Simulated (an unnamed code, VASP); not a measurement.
**Cross-check of SiC (Moissanite) between VASP and the unnamed code**

Aim: how closely do two programs agree when they are given the same cell, functional and k mesh? The structure shown comes from an earlier run, which isn't shown and may have moved the atoms alone.

Method: plane waves, with VASP 6.6.1 beside it; LDA, in the unnamed code.

## (1) The structure

Symmetry: P6_3mc, No. 186, hexagonal system. Conventional cell: a = 3.081 Å, b = 3.081 Å, c = 15.125 Å, α = 90.00°, β = 90.00°, γ = 120.00°. Nearest to Si lie 4 C at 1.89 to 1.90 Å. Nearest to Si lie 4 C at 1.89 Å. Si has 4 C at 1.89 Å nearest. Nearest to C lie 4 Si at 1.89 Å. C has 4 Si at 1.89 Å nearest. Nearest to C lie 4 Si at 1.89 to 1.90 Å. Farther neighbours are not listed.

Coordinates:

```cif
data_structure
_symmetry_space_group_name_H-M 'P 1'
_symmetry_Int_Tables_number 1
_cell_length_a 3.0810
_cell_length_b 3.0810
_cell_length_c 15.1248
_cell_angle_alpha 90.000
_cell_angle_beta 90.000
_cell_angle_gamma 120.000
_cell_volume 124.34
loop_
_atom_site_label
_atom_site_type_symbol
_atom_site_fract_x
_atom_site_fract_y
_atom_site_fract_z
_atom_site_occupancy
Si1 Si 0.00000 0.00000 0.99973 1
Si2 Si 0.00000 0.00000 0.49973 1
Si3 Si 0.33333 0.66667 0.16649 1
Si4 Si 0.66667 0.33333 0.66649 1
Si5 Si 0.66667 0.33333 0.33298 1
Si6 Si 0.33333 0.66667 0.83298 1
C7 C 0.33333 0.66667 0.04152 1
C8 C 0.66667 0.33333 0.54152 1
C9 C 0.66667 0.33333 0.20801 1
C10 C 0.33333 0.66667 0.70801 1
C11 C 0.00000 0.00000 0.37437 1
C12 C 0.00000 0.00000 0.87437 1
```

## (2) the unnamed code: elastic constants, LDA

The unnamed code runs on its default PAW (the set named soft_2) files.

Elastic constants are differences of stresses under small strains, so they test the stress and the mesh.

The input, input.yaml:

```yaml
crystal:
  lattice:
    - [3.081, 0.0, 0.0]
    - [-1.5405, 2.6682242691, 0.0]
    - [0.0, 0.0, 15.1248]
  atoms:
    - { symbol: Si, position: [0.0, 0.0, -0.0002703523] }
    - { symbol: Si, position: [0.0, 0.0, 0.4997296477] }
    - { symbol: Si, position: [0.3333333333, 0.6666666667, 0.1664942126] }
    - { symbol: Si, position: [0.6666666667, 0.3333333333, 0.6664942126] }
    - { symbol: Si, position: [0.6666666667, 0.3333333333, 0.3329775665] }
    - { symbol: Si, position: [0.3333333333, 0.6666666667, 0.8329775665] }
    - { symbol: C, position: [0.3333333333, 0.6666666667, 0.0415223028] }
    - { symbol: C, position: [0.6666666667, 0.3333333333, 0.5415223028] }
    - { symbol: C, position: [0.6666666667, 0.3333333333, 0.2080059481] }
    - { symbol: C, position: [0.3333333333, 0.6666666667, 0.7080059481] }
    - { symbol: C, position: [0.0, 0.0, 0.3743703223] }
    - { symbol: C, position: [0.0, 0.0, 0.8743703223] }
kpoints:
  mp_grid: { grid: [9, 9, 2] }
hamiltonian:
  xc: lda
scf:
  occupations: { method: gaussian, width: 0.02 }
output:
  forces: true
  stress: true
  eigenvalues: true
elastic:
  mode: relaxed_ion
  stencil: two_point
```

Started as:

```sh
$ dft run input.yaml --threads 4 --pin off --max-ram 16384MiB --backend cpu --events-out ev --progress --plain --runs-dir out
```

Numbers of over 12 decimals in the logs are rounded to 6 here.

The log of the run:

```text
Engine: dft, aarch64-unknown-linux-gnu
Pseudopotentials: kind: paw
Pseudopotential: Si, paw, valence charge 4, recommended cutoff 420 eV (normal), Si.paw
Pseudopotential: C, paw, valence charge 4, recommended cutoff 420 eV (normal), C.paw
Functional definition: SPW92
  exchange = slater_x
  correlation = pw_c
Crystal: 12 atoms, lattice volume = 124.338 Å³
Basis set: ecut = 420 eV, 2415 PW (Γ)
Bands: 36, of which v1, the nominal top of the filled ones, is band 24 counted from 1 (23 counted from 0)
Symmetry: 12 space group operations
Space group: P63mc (ITA 186), of the structure as read, at distance tolerance 5.0e-5 Å
k-points: 24 of 162
Non-local potential: Si, projectors of the file, l = 0: 2, l = 1: 2, l = 2: 2
Non-local potential: C, projectors of the file, l = 0: 2, l = 1: 2, l = 2: 1
PAW form: soft (Blöchl's): semilocal exchange-correlation on the pseudo side does not see the compensation charge
PAW frozen core: Si, regenerated for the run's functional, and the local potential with it (the file was generated under x = pbe(κ = 0.804, μ = 0.219515), c = pbe(β = 0.066725))
PAW frozen core: C, regenerated for the run's functional, and the local potential with it (the file was generated under x = pbe(κ = 0.804, μ = 0.219515), c = pbe(β = 0.066725))
PAW one-centre angular grid: Si, 110 points (default); XC on 64 Gauss nodes
PAW one-centre angular grid: C, 110 points (default); XC on 64 Gauss nodes
Initial density: superposition of atomic densities (neutral atoms: chi_scale 0, normalization atom), corrected by the library's trained network
Initial wavefunctions: pseudopotential atomic-orbital guess
Functional: x = slater, c = lda
SCF iter   1: F=—  HF=-5113.199756 eV  |F-HF|=—  |Δ(HF+E_count)|=         —  Δρ=7.84e-3  dr2=8.08e-2  ethr=1.77e-3  ⟨swp⟩=6.9  Hψ=4480  notcnv=0  defer=10
preconditioner: auto → none  [insulator: Δε(μ)=1.986 eV  Ē_g=11.790 eV  σ=0.020 eV  W_gap=1.00  n_scr=10 (ndim 8)  ℏωp=23.1 eV  f_vac=0.000  D(μ)=0.00/eV (n_scr^D=0)  ε∞_Penn≈4.8]
SCF iter   2: F=—  HF=-5113.176926 eV  |F-HF|=—  |Δ(HF+E_count)|=   2.28e-2  Δρ=2.68e-3  dr2=3.81e-3  ethr=1.68e-4  ⟨swp⟩=2.6  Hψ=1662  notcnv=0  defer=156
SCF iter   3: F=—  HF=-5113.176024 eV  |F-HF|=—  |Δ(HF+E_count)|=   9.02e-4  Δρ=9.21e-4  dr2=4.48e-4  ethr=7.93e-6  ⟨swp⟩=1.0  Hψ=709  notcnv=0  defer=156
SCF iter   4: F=—  HF=-5113.175943 eV  |F-HF|=—  |Δ(HF+E_count)|=   8.09e-5  Δρ=6.96e-5  dr2=2.43e-5  ethr=9.32e-7  ⟨swp⟩=2.2  Hψ=1269  notcnv=0  defer=156
SCF iter   5: F=—  HF=-5113.175933 eV  |F-HF|=—  |Δ(HF+E_count)|=   1.01e-5  Δρ=2.33e-5  dr2=6.56e-7  ethr=5.06e-8  ⟨swp⟩=2.1  Hψ=1095  notcnv=0  defer=156
SCF iter   6: F=—  HF=-5113.175930 eV  |F-HF|=—  |Δ(HF+E_count)|=   3.34e-6  Δρ=6.12e-6  dr2=3.99e-8  ethr=1.37e-9  ⟨swp⟩=2.0  Hψ=1176  notcnv=0  defer=156
SCF iter   7: F=—  HF=-5113.175930 eV  |F-HF|=—  |Δ(HF+E_count)|=   1.38e-9  Δρ=1.32e-6  dr2=1.69e-9  ethr=8.32e-11  ⟨swp⟩=2.2  Hψ=1178  notcnv=0  defer=156
SCF iter   8: F=—  HF=-5113.175930 eV  |F-HF|=—  |Δ(HF+E_count)|=  4.27e-11  Δρ=1.96e-7  dr2=9.55e-11  ethr=3.53e-12  ⟨swp⟩=2.0  Hψ=1228  notcnv=0  defer=156
SCF iter   9: F=—  HF=-5113.175930 eV  |F-HF|=—  |Δ(HF+E_count)|=  2.09e-11  Δρ=6.78e-8  dr2=1.15e-11  ethr=1.99e-13 (applied; sched 1.00e-12)  ⟨swp⟩=2.0  Hψ=1138  notcnv=0  defer=156
SCF iter  10: F=—  HF=-5113.175930 eV  |F-HF|=—  |Δ(HF+E_count)|=    0.00e0  Δρ=2.32e-8  dr2=4.32e-13  ethr=2.39e-14 (applied; sched 1.00e-12)  ⟨swp⟩=2.0  Hψ=1087  notcnv=0  defer=156
[...]
SCF 1 converged in 11 iterations: F = -5113.175930 eV  dr2 = 7.03e-15
  greatest PAW one-centre occupation: 0.637 electrons in one spin orbital (limit 2), on the C atom at site 11 (counted from 0), in its partial waves of l = 0
Crystal: 12 atoms, lattice volume = 124.089 Å³
Symmetry: 4 space group operations
k-points: 50 of 162
Initial density: handed on by an earlier stage of this run
Initial wavefunctions: pseudopotential atomic-orbital guess (no wavefunctions were taken with the density)
[...]
preconditioner: auto → none  [insulator: Δε(μ)=2.052 eV  Ē_g=11.839 eV  σ=0.020 eV  W_gap=1.00  n_scr=10 (ndim 8)  ℏωp=23.1 eV  f_vac=0.000  D(μ)=0.00/eV (n_scr^D=0)  ε∞_Penn≈4.8]
[...]
SCF 31 converged in 9 iterations: F = -5113.175667 eV  dr2 = 5.46e-19
relax step   3: F+E_penalty+E_count = -5113.17566691 eV  Δ(F+E_penalty+E_count) = -1.612e-9 eV  max|allowed force component| = 2.017e-5 eV/Å  Δτ_max = 0.0000 Å  (9 SCF iters, accepted)
[...]
SCF iter   1: F=—  HF=-5113.175667 eV  |F-HF|=—  |Δ(HF+E_count)|=         —  Δρ=9.31e-11  dr2=7.92e-18  ethr=1.00e-12  ⟨swp⟩=2.5  Hψ=7051  notcnv=0
iter 2 did not close the SCF: its close was put off for the readings that it lacked (scf_convergence_deferred on its scf_iter line)
SCF iter   2: F=-5113.175667 eV  HF=-5113.175667 eV  |F-HF|=0.00e0  |Δ(HF+E_count)|=    0.00e0  Δρ=6.23e-11  dr2=4.92e-18  ethr=2.08e-16 (applied; sched 1.00e-12)  ⟨swp⟩=5.2  Hψ=4600  notcnv=0
iter 3 did not close the SCF: its close was put off for the readings that it lacked (scf_convergence_deferred on its scf_iter line)
SCF iter   3: F=-5113.175667 eV  HF=-5113.175667 eV  |F-HF|=1.82e-12  |Δ(HF+E_count)|=    0.00e0  Δρ=3.67e-11  dr2=1.40e-18  ethr=2.08e-16 (applied; sched 1.00e-12)  ⟨swp⟩=1.0  Hψ=1800  notcnv=0
iter 4 did not close the SCF: its close was put off for the readings that it lacked (scf_convergence_deferred on its scf_iter line)
SCF iter   4: F=-5113.175667 eV  HF=-5113.175667 eV  |F-HF|=9.09e-13  |Δ(HF+E_count)|=    0.00e0  Δρ=1.93e-11  dr2=3.57e-19  ethr=2.08e-16 (applied; sched 1.00e-12)  ⟨swp⟩=1.0  Hψ=1800  notcnv=0
iter 5 did not close the SCF: its close was put off for the readings that it lacked (scf_convergence_deferred on its scf_iter line)
SCF iter   5: F=-5113.175667 eV  HF=-5113.175667 eV  |F-HF|=0.00e0  |Δ(HF+E_count)|=    0.00e0  Δρ=6.25e-12  dr2=3.61e-20  ethr=2.08e-16 (applied; sched 1.00e-12)  ⟨swp⟩=1.0  Hψ=1800  notcnv=0
SCF iter   6: F=-5113.175667 eV  HF=-5113.175667 eV  |F-HF|=0.00e0  |Δ(HF+E_count)|=    0.00e0  Δρ=1.62e-12  dr2=2.06e-21  ethr=1.00e-12  ⟨swp⟩=1.0  Hψ=3800  notcnv=0
SCF 32 converged in 6 iterations: F = -5113.175667 eV  dr2 = 2.06e-21
SCF converged after 11 iterations
Free energy (F): -5113.175930 eV
Harris-Foulkes:  -5113.175930 eV  (|F-HF|=9.09e-13)
Internal energy: -5113.175930 eV  (E = F + TS)
E sigma→0 (E₀):  -5113.175930 eV
Fermi energy:    10.302546 eV
--- Per-component energies (eV) ---
  E_band       = 161.489458
  E_kinetic    = 813.711926
  E_local      = -639.654217  (includes V_loc(G=0)·N_el)
  E_nonlocal   = 323.287367
  E_hartree    = 191.513073
  E_xc         = -628.106605
  E_vxc        = -656.049653  (∫ρ·V_xc dr)
  E_paw        = -3467.787633  (= ΣΔE_a)
  E_vpaw       = -62.832186  (= ΣTr[D̂ρ^β])
  E_aug_tail   = 0.000076  (compensation charges beyond the density's cutoff)
  E_ewald      = -1707.022895
  E_core_change = 0.882979  (= ΣΔE_core)
  E_smearing   = -0.000000  (= −TS)
  E_closure    = 0.000000  (closes the sum)
  Σ components = -5113.175930   (vs F -5113.175930, Δ=0.00e0)
--- Forces (eV/Å), atoms counted from 1 ---
  atom   1  Si     0.00000000     0.00000000     0.00001357
  atom   2  Si     0.00000000    -0.00000000     0.00001357
  atom   3  Si    -0.00000000     0.00000000     0.00000291
  atom   4  Si    -0.00000000    -0.00000000     0.00000291
  atom   5  Si     0.00000000     0.00000000     0.00002144
  atom   6  Si     0.00000000    -0.00000000     0.00002144
  atom   7  C      0.00000000    -0.00000000    -0.00003986
  atom   8  C      0.00000000     0.00000000    -0.00003986
  atom   9  C      0.00000000    -0.00000000     0.00005219
  atom  10  C      0.00000000     0.00000000     0.00005219
  atom  11  C     -0.00000000    -0.00000000    -0.00000819
  atom  12  C      0.00000000     0.00000000    -0.00000819
  max |Σ_I F_I| component: 8.41e-5 eV/Å
--- Stress (GPa, compression-positive) ---
       -4.723692      -0.000000      -0.000000
       -0.000000      -4.723692      -0.000000
       -0.000000      -0.000000      -4.928856
  P = ⅓ Tr σ = -4.7921 GPa (-47.921 kbar)
--- Band table (eV; the first three rows and the last of 24) ---
  k-point 0: bands = [... 20 lower, 8.9686, 9.2314, 9.2713, 9.2713, 14.3917, 14.5603, 14.9678, 15.4849, ... 8 higher]
  k-point 1: bands = [... 20 lower, 9.1753, 9.1753, 9.1753, 9.1753, 14.4576, 14.4576, 15.1990, 15.1990, ... 8 higher]
  k-point 2: bands = [... 20 lower, 8.7185, 8.7712, 9.0957, 9.1777, 14.5725, 14.8481, 14.9702, 15.5237, ... 8 higher]
  k-point 23: bands = [... 20 lower, 6.6269, 6.6269, 7.0031, 7.0031, 12.8495, 12.8495, 13.5362, 13.5362, ... 8 higher]
--- Elastic constants: 3 strain directions × 2 members + reference (group order 12) ---
  dense FFT box of the reference and of every strained cell: 24×24×108
  strains applied: 11, 33, 23; error gains: componentwise 1.00 (the most a stress slope's error grows in a printed constant), spectral 1.41 (1 for all six strains in a standard setting)
  C = ∂σ_k/∂η_j (tension-positive GPa; Voigt order 11 22 33 23 13 12):
       485.657    101.587     47.625      0.000     -0.000      0.000
       101.587    485.657     47.625     -0.000     -0.000      0.000
        47.456     47.456    534.470      0.000     -0.000      0.000
         0.000      0.000     -0.000    162.007      0.000     -0.000
         0.000      0.000      0.000     -0.000    162.007      0.000
        -0.000      0.000     -0.000     -0.000      0.000    192.035
  reference stress σ⁰ (GPa):      4.724      4.724      4.929      0.000      0.000      0.000
  C* (energy form; C + prestress term) asymmetry max|C*_kj − C*_jk| = 3.673e-2 GPa — a small one proves nothing (zero by symmetry where the batch's group is 432, −43m or m−3m); a large one is finite-difference/SCF noise where every solve meets its electron count
  moduli (Voigt/Reuss/Hill, GPa): K = 211.01/211.01/211.01   G = 190.48/186.20/188.34   E = 435.47   ν = 0.156
  mechanically stable: yes (min eigenvalue of sym C = 162.01 GPa)
  strain η (Voigt 11):  stress-route row diagonal C_11 = 485.66 GPa, energy-path curvature d²(F+E_count+ΔE)/dδ²/Ω₀ = 485.70 GPa
         δ    σ_11 (GPa)             F (eV)   n_scf  n_hpsi   n_pw
    -2.000e-3       3.7460       -5113.1825155       6   21986   2448   relax 4 steps, max|allowed force component| 2.47e-5 eV/Å
     2.000e-3       5.6886       -5113.1678984       6   22203   2458   relax 4 steps, max|allowed force component| 9.63e-6 eV/Å
  strain η (Voigt 33):  stress-route row diagonal C_33 = 534.47 GPa, energy-path curvature d²(F+E_count+ΔE)/dδ²/Ω₀ = 534.42 GPa
         δ    σ_33 (GPa)             F (eV)   n_scf  n_hpsi   n_pw
    -2.000e-3       3.8544       -5113.1827606       6   10380   2450   relax 6 steps, max|allowed force component| 8.04e-7 eV/Å
     2.000e-3       5.9923       -5113.1674277       6   10277   2454   relax 3 steps, max|allowed force component| 3.82e-5 eV/Å
  strain η (Voigt 23):  stress-route row diagonal C_44 = 162.01 GPa, energy-path curvature d²(F+E_count+ΔE)/dδ²/Ω₀ = 159.48 GPa
         δ    σ_23 (GPa)             F (eV)   n_scf  n_hpsi   n_pw
    -2.000e-3      -0.3240       -5113.1756669       6   21266   2454   relax 5 steps, max|allowed force component| 1.94e-5 eV/Å
     2.000e-3       0.3240       -5113.1756669       6   21366   2454   relax 3 steps, max|allowed force component| 2.02e-5 eV/Å
```

Elapsed: 2.2 min, on 4 threads of Arm Neoverse V1, shared host; peak memory 0.53 GiB.

Reading the cycles: dr2 is the Hartree energy of the density residual (eV), the measure of convergence; HF is the Harris–Foulkes estimate of the energy, which meets the free energy F at convergence.

[end of part 1 of 2]

[Lines on the potential files, build, host, timing and source positions are cut from VASP's logs without a mark.]

[Logs are printed without paths, hosts, clocks, repeated set-up lines and the standing remarks that a program may print on its own settings, such as how far it seeks lower states.]

[Hosts, paths, dates, database ids (printed as entryN), source tags and the programs' standing remarks are cut or masked in the printed files.]

[VASP runs that did not converge can be left out without a line of their own.]
